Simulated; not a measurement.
# LiCuO2 (C2/m): one cell, many starting occupations, part 2 of 3

Aim: start the open shells of LiCuO2 (C2/m) from different occupation matrices at one fixed cell, and see in which states the SCF ends. Cell and atoms stay fixed.

DFT r²SCAN+U (U = 3 eV, J = 0.7 eV on Cu d), plane waves, PAW.

**5. Random orbitals: fully mixed, first filling**

File input.yaml:

```yaml
crystal:
  lattice:
    - [2.85290778, -1.34857274, 0.0]
    - [2.85290778, 1.34857274, 0.0]
    - [-2.70862248, 0.0, 4.80049446]
  atoms:
    - { symbol: Cu, position: [0.0, 0.0, 0.0], spin: 2.0 }
    - { symbol: Li, position: [0.0, 0.0, 0.5] }
    - { symbol: O, position: [0.42472295, 0.42472295, 0.7478558] }
    - { symbol: O, position: [0.57527705, 0.57527705, 0.2521442] }
basis:
  ecutwfc: 500
  ecutrho_ratio: 4
kpoints:
  mp_grid: { grid: [8, 8, 4] }
hamiltonian:
  xc: r2scan
  hubbard:
    sites:
      - { site: 0, l: d, u: 3.0, j: 0.7, starting_ns: [{ spin: up, occupation_matrix: s0up }, { spin: down, occupation_matrix: s0down }] }
    occupation_matrices:
      s0up:
        matrix:
          - [0.97, 0.0, 0.0, 0.0, 0.0]
          - [0.0, 0.97, 0.0, 0.0, 0.0]
          - [0.0, 0.0, 0.97, 0.0, 0.0]
          - [0.0, 0.0, 0.0, 0.97, 0.0]
          - [0.0, 0.0, 0.0, 0.0, 0.97]
      s0down:
        matrix:
          - [0.04135, -0.10858, -0.0513, -0.00927, 0.07294]
          - [-0.10858, 0.62092, 0.18116, 0.23666, -0.33038]
          - [-0.0513, 0.18116, 0.86303, -0.13279, 0.1926]
          - [-0.00927, 0.23666, -0.13279, 0.80188, 0.24026]
          - [0.07294, -0.33038, 0.1926, 0.24026, 0.62281]
    ns_hold: { iters: 12 }
scf:
  occupations: { method: gaussian, width: 0.05 }
  lower_state_search: "off"
  max_iter: 150
output:
  forces: true
  stress: true
  eigenvalues: true
  populations: true
  hubbard: { sites: [{ site: 0, l: d }] }
  write_density: true
  write_potential: true
  elf: true
  volumetric_format: npy
magnetization:
  spin_polarized: true
```

The typed matrices put 0.97 on the chosen orbitals and 0.02 on the others, and are held for 12 cycles.

Run with:

```
> dft run input.yaml --threads 4 --pin off --max-ram 6144MiB --backend cpu --events-out ev --progress --plain --runs-dir out
```

Output:

```text
Warning: crystal.symmetry: narrowed to the stabiliser of the occupation matrices — unitary ops 4 → 2; lowered by the specified shell (site 0, l: d); largest admitted image defect 4.4e-16, smallest excluded 6.6e-1 — at a splitting's scale: the group the occupation matrices' own texture admits
Warning: RAYON_NUM_THREADS=4 ignored (pool sized by the plan → 4); use --threads N
Cu: projections on atomic orbitals take those of the free atom [Ne] 3s2 3p6 3d10 4s1, of charge +0.00 (hamiltonian.pseudopotentials.projection_atoms); the dataset's partial waves leave at most 2.0e-6 of an orbital's norm unspanned inside its sphere
Li: projections on atomic orbitals take those of the free atom 1s2 2s1, of charge +0.00 (hamiltonian.pseudopotentials.projection_atoms); the dataset's partial waves leave at most 8.9e-11 of an orbital's norm unspanned inside its sphere
O: projections on atomic orbitals take those of the free atom [He] 2s2 2p4, of charge +0.00 (hamiltonian.pseudopotentials.projection_atoms); the dataset's partial waves leave at most 1.9e-8 of an orbital's norm unspanned inside its sphere
Engine: dft, aarch64-unknown-linux-gnu
Pseudopotentials: kind: paw
Pseudopotential: Cu, paw, valence charge 19, recommended cutoff 500 eV (meta_gga), Cu.paw
Pseudopotential: Li, paw, valence charge 3, recommended cutoff 500 eV (meta_gga), Li.paw
Pseudopotential: O, paw, valence charge 6, recommended cutoff 500 eV (meta_gga), O.paw
Functional definition: r2SCAN
  parameter k0 = 0.174
  parameter k1 = 0.065
  parameter a1 = 4.9479
  exchange = r2scan_x(k0 = k0, k1 = k1, a1 = a1)
  correlation = r2scan_c
Crystal: 4 atoms, lattice volume = 36.938 Å³
Basis set: ecut = 500 eV, 927 PW (Γ), exchange–correlation on 96×96×180 points (64 copies of the dense FFT grid, shifted against one another)
Bands: 22, of which v1, the nominal top of the filled ones, is band 17 counted from 1 (16 counted from 0)
Symmetry: 2 space group operations
k-points: 132 of 256
Non-local potential: Cu, projectors of the file, l = 0: 3, l = 1: 2, l = 2: 3, l = 3: 1
Non-local potential: Li, projectors of the file, l = 0: 3, l = 1: 2, l = 2: 1
Non-local potential: O, projectors of the file, l = 0: 2, l = 1: 2, l = 2: 1
PAW form: soft (Blöchl's): semilocal exchange-correlation on the pseudo side does not see the compensation charge
PAW frozen core: Cu, regenerated for the run's functional (the file was generated under x = pbe(κ = 0.804, μ = 0.2195149727645171), c = pbe(β = 0.06672455060314922))
PAW frozen core: O, regenerated for the run's functional (the file was generated under x = pbe(κ = 0.804, μ = 0.2195149727645171), c = pbe(β = 0.06672455060314922))
PAW one-centre angular grid: Cu, 590 points (default); XC on 160 Gauss nodes
PAW one-centre angular grid: Li, 302 points (default); XC on 327 of its mesh's 2665 points in the sphere
PAW one-centre angular grid: O, 302 points (default); XC on 160 Gauss nodes
Initial density: superposition of atomic densities (chi_scale 0.1, normalization cell, long waves kept (reshape's long-wave potential 0.19 eV rms))
Starting moments: Σ|m| = 2 μB on 1 of 4 sites
Initial wavefunctions: pseudopotential atomic-orbital guess
Functional: x = r2scan, c = r2scan; τ floored in thin density (d = 2e-4 eV/Å³)
SCF iter   1: F=—  HF=-7968.909895 eV  |F-HF|=—  |Δ(HF+E_count)|=         —  Δρ=1.70e-1 (↑1.02e-1 ↓1.70e-1)  dr2=1.47e0  dr2_τ=6.31e-2  dr2_m=5.92e0  M=0.268 μB ∫|m|=0.413 μB  β_m=0.30  ethr=3.10e-3  ⟨swp⟩=5.3  Hψ=22446  notcnv=0
preconditioner: auto → Kerker (q_TF=auto, 2.691 Å⁻¹)  [metal: Δε(μ)=0.001 eV  Ē_g=15.431 eV  σ=0.050 eV  W_gap=0.02  n_scr=18 (ndim 8)  ℏωp=29.9 eV  f_vac=0.000  D(μ)=1.72/eV (n_scr^D=18)]
spin=Collinear: Kerker preconditioning applied to the charge; magnetization (m = ρ↑ − ρ↓) channel mixes plain (no charge-response kernel on spin).
SCF iter   2: F=—  HF=-7969.388493 eV  |F-HF|=—  |Δ(HF+E_count)|=   4.79e-1  Δρ=9.62e-2 (↑9.62e-2 ↓8.69e-2)  dr2=3.74e-1  dr2_τ=2.10e-2  dr2_m=2.65e0  M=0.324 μB ∫|m|=0.455 μB  β_m=0.30  ethr=3.10e-3  ⟨swp⟩=2.1  Hψ=11081  notcnv=0  defer=229  κ⁻¹=1.0e0(r=1)
SCF iter   3: F=—  HF=-7969.776372 eV  |F-HF|=—  |Δ(HF+E_count)|=   3.88e-1  Δρ=7.27e-2 (↑7.27e-2 ↓7.16e-2)  dr2=2.14e-1  dr2_τ=1.38e-2  dr2_m=1.64e0  M=0.234 μB ∫|m|=0.386 μB  β_m=0.30  ethr=1.10e-3  ⟨swp⟩=2.3  Hψ=8750  notcnv=0  defer=226  κ⁻¹=7.4e-3(r=2)
SCF iter   4: F=—  HF=-7970.193133 eV  |F-HF|=—  |Δ(HF+E_count)|=   4.17e-1  Δρ=6.05e-2 (↑6.05e-2 ↓3.09e-2)  dr2=3.09e-1  dr2_τ=5.79e-3  dr2_m=6.91e-1  M=0.302 μB ∫|m|=0.423 μB  β_m=0.30  ethr=6.31e-4  ⟨swp⟩=2.2  Hψ=11953  notcnv=0  defer=226  κ⁻¹=5.2e-4(r=3)
SCF iter   5: F=—  HF=-7970.239795 eV  |F-HF|=—  |Δ(HF+E_count)|=   4.67e-2  Δρ=4.86e-2 (↑4.86e-2 ↓2.77e-2)  dr2=1.64e-1  dr2_τ=4.16e-3  dr2_m=4.86e-1  M=0.226 μB ∫|m|=0.372 μB  β_m=0.30  ethr=6.31e-4  ⟨swp⟩=1.5  Hψ=7651  notcnv=0  defer=226  κ⁻¹=7.4e-5(r=4)
SCF iter   6: F=—  HF=-7970.248168 eV  |F-HF|=—  |Δ(HF+E_count)|=   8.37e-3  Δρ=3.85e-2 (↑3.22e-2 ↓3.85e-2)  dr2=1.35e-2  dr2_τ=2.90e-3  dr2_m=4.21e-1  M=0.109 μB ∫|m|=0.301 μB  β_m=0.30  ethr=4.84e-4  ⟨swp⟩=2.4  Hψ=7592  notcnv=0  defer=226  κ⁻¹=2.8e-5(r=5)
SCF iter   7: F=—  HF=-7970.289835 eV  |F-HF|=—  |Δ(HF+E_count)|=   4.17e-2  Δρ=3.15e-2 (↑2.64e-2 ↓3.15e-2)  dr2=7.40e-3  dr2_τ=1.69e-3  dr2_m=2.82e-1  M=0.062 μB ∫|m|=0.273 μB  β_m=0.30  ethr=3.97e-5  ⟨swp⟩=2.0  Hψ=11071  notcnv=0  defer=234  κ⁻¹=2.5e-5(r=6)
SCF iter   8: F=—  HF=-7970.313737 eV  |F-HF|=—  |Δ(HF+E_count)|=   2.39e-2  Δρ=2.33e-2 (↑2.33e-2 ↓2.22e-2)  dr2=1.17e-3  dr2_τ=1.11e-3  dr2_m=1.75e-1  M=0.041 μB ∫|m|=0.261 μB  β_m=0.30  ethr=2.18e-5  ⟨swp⟩=2.4  Hψ=9171  notcnv=0  defer=234  κ⁻¹=1.7e-5(r=7)
SCF iter   9: F=—  HF=-7970.329852 eV  |F-HF|=—  |Δ(HF+E_count)|=   1.61e-2  Δρ=1.93e-2 (↑1.93e-2 ↓1.73e-2)  dr2=1.32e-3  dr2_τ=7.13e-4  dr2_m=1.13e-1  M=0.022 μB ∫|m|=0.249 μB  β_m=0.30  ethr=3.46e-6  ⟨swp⟩=2.0  Hψ=10402  notcnv=0  defer=234  κ⁻¹=6.3e-6(r=8)
SCF iter  10: F=—  HF=-7970.340327 eV  |F-HF|=—  |Δ(HF+E_count)|=   1.05e-2  Δρ=1.48e-2 (↑1.48e-2 ↓1.46e-2)  dr2=2.66e-5  dr2_τ=4.56e-4  dr2_m=7.29e-2  M=0.010 μB ∫|m|=0.238 μB  β_m=0.30  ethr=3.46e-6  ⟨swp⟩=2.0  Hψ=8346  notcnv=0  defer=234  κ⁻¹=7.9e-6(r=8)
[... 2 lines left out ...]
spin-set hold released at iteration 11 (site moments contracting): the magnetisation degrees of freedom join the quasi-Newton model from the next iteration; the mixer history was flushed
[... 17 lines left out ...]
SCF iter  28: F=-7972.629803 eV  HF=-7972.629803 eV  |F-HF|=5.70e-8  |Δ(HF+E_count)|=   1.82e-7  Δρ=3.38e-5 (↑3.38e-5 ↓2.06e-5)  dr2=5.45e-7  dr2_τ=2.03e-9  dr2_m=2.50e-8  M=0.000 μB ∫|m|=0.000 μB  β_m=0.30  ethr=1.76e-9  ⟨swp⟩=2.0  Hψ=8456  notcnv=0  defer=238  κ⁻¹=7.3e-6(r=8)
SCF iter  29: F=-7972.629802 eV  HF=-7972.629803 eV  |F-HF|=1.83e-7  |Δ(HF+E_count)|=   8.49e-8  Δρ=2.90e-5 (↑2.90e-5 ↓1.97e-5)  dr2=5.08e-7  dr2_τ=1.84e-9  dr2_m=1.13e-8  M=0.000 μB ∫|m|=0.000 μB  β_m=0.30  ethr=1.60e-9  ⟨swp⟩=1.0  Hψ=5563  notcnv=0  defer=238  κ⁻¹=1.3e-5(r=8)
SCF iter  30: F=-7972.629803 eV  HF=-7972.629803 eV  |F-HF|=8.95e-8  |Δ(HF+E_count)|=   9.74e-9  Δρ=1.93e-5 (↑1.93e-5 ↓1.32e-5)  dr2=2.34e-7  dr2_τ=7.33e-10  dr2_m=5.43e-9  M=0.000 μB ∫|m|=0.000 μB  β_m=0.30  ethr=1.50e-9  ⟨swp⟩=1.0  Hψ=5545  notcnv=0  defer=238  κ⁻¹=2.6e-5(r=8)
iter 31 did not close the SCF: its close was put off for a magnetic moment that had not settled (scf_convergence_deferred on its scf_iter line)
SCF iter  31: F=-7972.629803 eV  HF=-7972.629803 eV  |F-HF|=4.20e-9  |Δ(HF+E_count)|=   1.91e-8  Δρ=4.64e-6 (↑4.64e-6 ↓3.12e-6)  dr2=5.41e-9  dr2_τ=8.19e-11  dr2_m=3.60e-9  M=0.000 μB ∫|m|=0.000 μB  β_m=0.30  ethr=2.94e-10  ⟨swp⟩=9.8  Hψ=34809  notcnv=0  κ⁻¹=5.7e-6(r=8)
iter 32 did not close the SCF: its close was put off for a magnetic moment that had not settled (scf_convergence_deferred on its scf_iter line)
SCF iter  32: F=-7972.629803 eV  HF=-7972.629803 eV  |F-HF|=1.18e-8  |Δ(HF+E_count)|=   2.42e-8  Δρ=5.63e-6 (↑4.15e-6 ↓5.63e-6)  dr2=2.25e-8  dr2_τ=5.69e-11  dr2_m=4.38e-10  M=0.000 μB ∫|m|=0.000 μB  β_m=0.30  ethr=1.59e-11  ⟨swp⟩=4.0  Hψ=29267  notcnv=0  κ⁻¹=4.0e-5(r=8)
iter 33 did not close the SCF: its close was put off for a magnetic moment that had not settled (scf_convergence_deferred on its scf_iter line)
SCF iter  33: F=-7972.629803 eV  HF=-7972.629803 eV  |F-HF|=5.55e-10  |Δ(HF+E_count)|=   3.00e-9  Δρ=8.12e-7 (↑8.12e-7 ↓6.75e-7)  dr2=1.51e-10  dr2_τ=4.10e-12  dr2_m=1.18e-10  M=0.000 μB ∫|m|=0.000 μB  β_m=0.30  ethr=1.59e-11  ⟨swp⟩=4.2  Hψ=28799  notcnv=0  κ⁻¹=1.1e-5(r=8)
SCF iter  34: F=-7972.629803 eV  HF=-7972.629803 eV  |F-HF|=5.64e-11  |Δ(HF+E_count)|=   1.11e-9  Δρ=4.47e-7 (↑4.03e-7 ↓4.47e-7)  dr2=1.05e-10  dr2_τ=9.41e-13  dr2_m=2.20e-11  M=0.000 μB ∫|m|=0.000 μB  ethr=1.00e-12  ⟨swp⟩=3.9  Hψ=26300  notcnv=0
WARN: the starting moments were not kept: the SCF closed with an absolute magnetisation of 9.3e-6 μB, where they sum to 2 μB in size (1 site). That is at most 0.1 of that sum. Measured as dr2_m measures the in/out step, that magnetisation stands 4.7e-11 eV from none, at or under the dr2_threshold of 1.0e-7 eV: it is no larger than a step whose dr2_m would equal this threshold. The system may hold no moment; this SCF shows only that its start led to no more than that. To try another start: raise the starting moments (crystal.atoms[].spin, magnetization.per_species, magnetization.initial_magnetization, or on a non-collinear deck that types none of these the spinor_matrix: blocks that start its atoms; where the total moment is fixed, keep their sum and leave initial_magnetization as it is; typed ones take the place of any that the run laid by itself, positive ones on a crystal's lanthanoids without a Hubbard term where scf.initial_density.shell_occupations: [] is typed) or, if the notice of its spin-set hold's release reads "site moments contracting" or "site moments show no strong build", lengthen the hold (scf.mixing.spin_hold: { on: { confirm: 4 } }). Each may lead to a state that holds a moment. A second SCF, from the converged charge density, with the starting moments and any scf.initial_density.shell_occupations laid on it anew, would have followed, and was not run: the deck does not ask for one (magnetization.retry_lost_moments is false, the default). To let it run, set magnetization.retry_lost_moments: true and run the deck again, where that key's refused combinations let it; where memory then withholds it, that run's warning says so.
SCF 1 converged in 34 iterations: F = -7972.629803 eV  dr2 = 1.05e-10
this state was not tested for a lower state beside it, because the mixer in use, unlike msr1, does not test its closes by its own steps (another_mixer; see scf.mixing.algorithm and scf.lower_state_search)
SCF converged after 34 iterations
Magnetization: 0.0000 μB (17.0000 up, 17.0000 down)
Absolute magnetization: 0.0000 μB (∫|ρ↑−ρ↓|, with the PAW one-centre terms)
Spin contamination: 0.0000 ħ² per cell (⟨S²⟩ above its minimum at these occupations)
Per-site moments (μB) at R_I (Å): [(1.8349656500433896e-6, 0.7547727100742427), (-1.1973444742892941e-8, 0.8698027870056032), (-6.930294710494041e-7, 0.7547727100742427), (-6.930294709789916e-7, 0.7547727100742427)]
Free energy (F): -7972.629803 eV
Harris-Foulkes:  -7972.629803 eV  (|F-HF|=5.64e-11)
Internal energy: -7972.629803 eV  (E = F + TS)
E sigma→0 (E₀):  -7972.629803 eV
Fermi energy:    7.548634 eV
--- Per-component energies (eV) ---
  E_band       = -649.758002
  E_kinetic    = 670.498382
  E_local      = -6343.451502  (includes V_loc(G=0)·N_el)
  E_nonlocal   = 446.957036
  E_hartree    = 2735.813558
  E_xc         = -241.639843
  E_vxc        = -351.848805  (∫ρ·V_xc dr)
  E_hubbard    = 0.709948  (on-site DFT+U / exact-exchange correction)
  E_vhub       = -9.152410  (the Hubbard potential's part of the band-sum identity)
  E_paw        = -2007.791527  (= ΣΔE_a)
  E_vpaw       = -557.962732  (= ΣTr[D̂ρ^β])
  E_aug_tail   = 0.001972  (compensation charges beyond the density's cutoff)
  E_vtau       = 23.573748  (kinetic-family band-sum trace: ∫τ·v_τ [+ j·A + Jᵃ·Aᵃ] dr)
  E_ewald      = -3233.362836
  E_core_change = -0.364990  (= ΣΔE_core)
  E_smearing   = -0.000000  (= −TS)
  E_closure    = -0.000000  (closes the sum)
  Σ components = -7972.629803   (vs F -7972.629803, Δ=0.00e0)
--- DFT+U+J on-site energies (Liechtenstein; fll double counting; per corrected site; eV) ---
  site 0 (l=d): U=3.0000  J=0.7000  Tr N=9.1933  E_int=102.122662  E_dc=101.412715  E_U=0.709948
--- Specified on-site occupations, and those of the state reported ---
  electrons in the specified blocks: 7.8000 specified, 9.1933 found
  site 0 (l=d) ↓: largest change of an orbital's occupation 0.9727; electrons 2.9500 specified, 4.5967 found; spectral distance 1.1362
  site 0 (l=d) ↑: largest change of an orbital's occupation 0.3385; electrons 4.8500 specified, 4.5967 found; spectral distance 0.3416
--- Forces (eV/Å), atoms counted from 1 ---
  atom   1  Cu     0.00000000     0.00000000     0.00000000
  atom   2  Li     0.00000000     0.00000000     0.00000000
  atom   3  O     -0.00699257     0.00000213    -0.02278097
  atom   4  O      0.00699257    -0.00000213     0.02278097
  max |Σ_I F_I| component: 0.00e0 eV/Å
--- Stress (GPa, compression-positive) ---
        0.250236       0.000005      -0.156265
        0.000006       0.566839      -0.000011
       -0.156267      -0.000008       0.942055
  P = ⅓ Tr σ = 0.5864 GPa (5.864 kbar)
--- Band table (eV; the first three rows and the last of 264) ---
  k-point 0 ↑: bands = ["-109.2969", "-65.4143", "-65.3973", "-64.4388", "-37.2185", "-12.3057", "-10.8259", "0.2084", "1.7280", "3.0490", "3.7069", "3.9481", "4.5833", "5.6986", "5.9985", "6.4782", "7.0909", "9.2535", "13.0678", "16.3590", "21.3677", "23.4160"]
  k-point 1 ↑: bands = ["-109.2969", "-65.4143", "-65.3973", "-64.4388", "-37.2182", "-12.1912", "-10.9917", "0.5122", "1.7512", "3.0549", "3.7609", "3.9480", "4.5621", "5.7581", "5.8133", "5.8994", "7.1161", "9.3483", "13.5098", "16.3988", "21.6260", "23.5382"]
  k-point 2 ↑: bands = ["-109.2969", "-65.4143", "-65.3974", "-64.4388", "-37.2180", "-12.0365", "-11.1965", "0.8556", "1.7750", "3.0721", "3.8882", "3.9480", "4.5448", "5.0908", "5.8041", "5.8180", "7.1034", "9.4389", "13.9244", "16.4566", "21.8774", "23.1651"]
  k-point 131 ↓: bands = ["-109.2969", "-65.4151", "-65.3972", "-64.4437", "-37.2058", "-11.9148", "-10.5351", "0.3844", "1.6307", "2.0332", "2.6915", "3.9560", "4.1818", "5.7642", "5.7790", "6.2264", "6.2839", "9.0588", "14.9754", "17.5222", "20.5959", "21.5782"]
Occupation matrices written to <dir>
--- Löwdin populations: 4 sites ---
  site symbol       q [e]    m [muB]
     0     Cu     17.7386     0.0000
     1     Li      2.2722    -0.0000
     2      O      6.8972    -0.0000
     3      O      6.8972    -0.0000
  spilling = 0.005726 (of n_electrons = 34.000000)
--- Occupation matrices: 1 shell (run DFT+U table (all-electron-ortho-atomic); ε = 8.33e-4) ---
  Cu0 d_3D: site group C2h (2/m)
  Cu0 d_3D up     Tr n = 4.5967  λ = 0.631 0.977 0.995 0.996 0.997  [yz 0.95 Bg(1.00) | x2-y2 0.77 Ag(1.00) | z2 0.86 Ag(1.00) | 2× xy 0.48 Ag(0.50)]
  Cu0 d_3D dn     Tr n = 4.5967  λ = 0.631 0.977 0.995 0.996 0.997  [yz 0.95 Bg(1.00) | x2-y2 0.77 Ag(1.00) | z2 0.86 Ag(1.00) | 2× xy 0.48 Ag(0.50)]
  specified occupation → Cu0 d_3D up: matrix, ‖Δ‖_F = 0.3416, Tr Δ = +0.2533, displaced = 0.2118, d_λ = 0.3416; orbital distance = 0.0000
  specified occupation → Cu0 d_3D dn: matrix, ‖Δ‖_F = 1.4056, Tr Δ = -1.6467, displaced = 1.1514, d_λ = 1.1362; orbital distance = 1.7344
  Tr n, λ and their labels are of the run-group-symmetrised matrices; stabiliser: 8 of 8 elements of G0×{1,Θ} (closed), max defect 1.6e-5 at τ = 1.8e-4
```

It took 23 s on 4 threads of Arm Neoverse V2, shared host; peak memory 0.7 GiB.

End state: a gap on the mesh of 0.87 eV, pressure 0.6 GPa, no moment over 0.05 μB in any sphere, largest force component 0.02 eV/Å, 2 symmetry operations imposed. The program reports that the typed filling wasn't kept.

The shells' filling, with natural orbitals sorted by occupation:

```csv
shell,channel,electrons,over 0.8,0.2 to 0.8,under 0.2
Cu 3d (atom 1),up,4.60,4,1,0
Cu 3d (atom 1),down,4.60,4,1,0
```

The maps below are laid out on this run's own conventional cell (a, b, c = 5.706, 2.697, 5.512 Å).

Density in a lattice plane of the grid's cell (edges 5.71 and 5.51 Å, at 0.000 of the third edge), which holds Cu and Li and O.

Values in e/Å³, 12 rows by 12 columns:
```
12.69  1.29  0.14  0.06  0.16  0.48  0.82  0.46  0.15  0.12  0.98 10.60
 0.62  0.16  0.06  0.11  0.67  3.01  3.50  0.82  0.15  0.12  0.44  1.14
 0.15  0.07  0.07  0.32  3.01  7.43  4.40  0.53  0.09  0.08  0.16  0.20
 0.08  0.08  0.12  0.57  3.14  3.99  0.99  0.16  0.05  0.06  0.09  0.10
 1.83  1.42  0.13  0.36  0.76  0.54  0.16  0.05  0.04  0.05  0.06  0.09
 9.47  1.65  0.08  0.11  0.12  0.08  0.05  0.08  0.12  0.11  0.08  1.65
 1.83  0.09  0.06  0.05  0.04  0.05  0.16  0.54  0.76  0.36  0.13  1.42
 0.08  0.10  0.09  0.06  0.05  0.16  0.99  3.99  3.14  0.57  0.12  0.08
 0.15  0.20  0.16  0.08  0.09  0.53  4.40  7.43  3.01  0.32  0.07  0.07
 0.62  1.14  0.44  0.12  0.15  0.82  3.50  3.01  0.67  0.11  0.06  0.16
12.69 10.60  0.98  0.12  0.15  0.46  0.82  0.48  0.16  0.06  0.14  1.29
69.75 11.80  0.51  0.08  0.11  0.22  0.30  0.22  0.11  0.08  0.51 11.80
```
Columns run along the first of these edges and rows up along the second, over one cell in 12 and 12 even steps from the bottom left corner. Atoms in the plane (fractional): Cu at (0.00, 0.00), Li at (1.00, 0.50), O at (0.42, 0.75), O at (0.58, 0.25).

ELF in the same plane.

Ten even steps from ' ' (0.01) to '@' (0.98):
```
##==::....        ....::------::..    ..::::==##
--::....        ::--++********==..    ..::::--==
......      ..--++########%%##++::    ......::..
            --**####++++##%%##++..      ........
          ::**%%%%**--==%%%%##==..              
        ..++%%%%%%****##%%%%**::                
        ..++%%%%%%%%%%%%%%**--                  
--++==    ==##%%%%%%%%##**--                    
@@@@##..  ::++******++--..                  ..**
@@@@**      ..::::::..      ..::::::..      **@@
@@**..                  ..--++******++::  ..##@@
--                    --**##%%%%%%%%##==    ==++
                    --**%%%%%%%%%%%%%%++..      
                  ::**%%%%##****%%%%%%++..      
                ..==##%%%%==--**%%%%**::        
  ........      ..++##%%##++++####**--          
....::......    ::++##%%########++--..      ....
--==--::::..    ..==********++--::        ....::
####==::::..    ..::------::....        ....::==
@@##==::....        ..........        ....::==##
```
Columns run along the first of these edges and rows up along the second, over one cell in 24 and 20 even steps from the bottom left corner. Atoms in the plane (fractional): Cu at (0.00, 0.00), Li at (1.00, 0.50), O at (0.42, 0.75), O at (0.58, 0.25).

Both are smooth fields of the valence electrons: close to the nuclei they are not physical.

Outside the cores ELF peaks at 0.88 on the O–Li line, 0.7 Å from O; 0.87 beside O, off the lines to its neighbours, 0.7 Å from O.

[end of part 2 of 3]
